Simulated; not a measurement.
Relax this structure to zero stress and force, keeping its symmetry:

```cif
data_structure
_symmetry_space_group_name_H-M 'Pm-3m'
_symmetry_Int_Tables_number 221
_cell_length_a 3.1685
_cell_length_b 3.1685
_cell_length_c 3.1685
_cell_angle_alpha 90.000
_cell_angle_beta 90.000
_cell_angle_gamma 90.000
_cell_volume 31.81
loop_
_atom_site_label
_atom_site_type_symbol
_atom_site_symmetry_multiplicity
_atom_site_Wyckoff_symbol
_atom_site_fract_x
_atom_site_fract_y
_atom_site_fract_z
_atom_site_occupancy
Hf1 Hf 1 b 0.50000 0.50000 0.50000 1
Co1 Co 1 a 0.00000 0.00000 0.00000 1
```

The calculation used DFT PBE+D3(BJ), scalar-relativistic, plane waves, PAW.

Settings: cutoff 420 eV, Γ-centred mesh 14×14×14 on the computed 2-atom cell, Gaussian smearing of 0.10 eV; collinear spin from starting moments 0 1.16 μB.

Problem. What does it relax to?

Solution. The volume goes down by 0.48 Å³/atom to 15.43 Å³/atom, and the energy falls by 7.2 meV/atom. The cell ends with a moment of 0.89 μB (only this magnetic start was tried). Final structure:
```cif
data_structure
_symmetry_space_group_name_H-M 'P 1'
_symmetry_Int_Tables_number 1
_cell_length_a 3.1365
_cell_length_b 3.1365
_cell_length_c 3.1365
_cell_angle_alpha 90.000
_cell_angle_beta 90.000
_cell_angle_gamma 90.000
_cell_volume 30.86
loop_
_atom_site_label
_atom_site_type_symbol
_atom_site_fract_x
_atom_site_fract_y
_atom_site_fract_z
_atom_site_occupancy
Hf1 Hf 0.50000 0.50000 0.50000 1
Co1 Co 0.00000 0.00000 0.00000 1
```

Spin-orbit coupling is left out, which matters for the bands of heavy elements.

Timing: the PBE+D3(BJ) cell relaxation behind this (2 atoms in its input) took 92 s (wall time) on one thread (processor not recorded). The program was a development build.
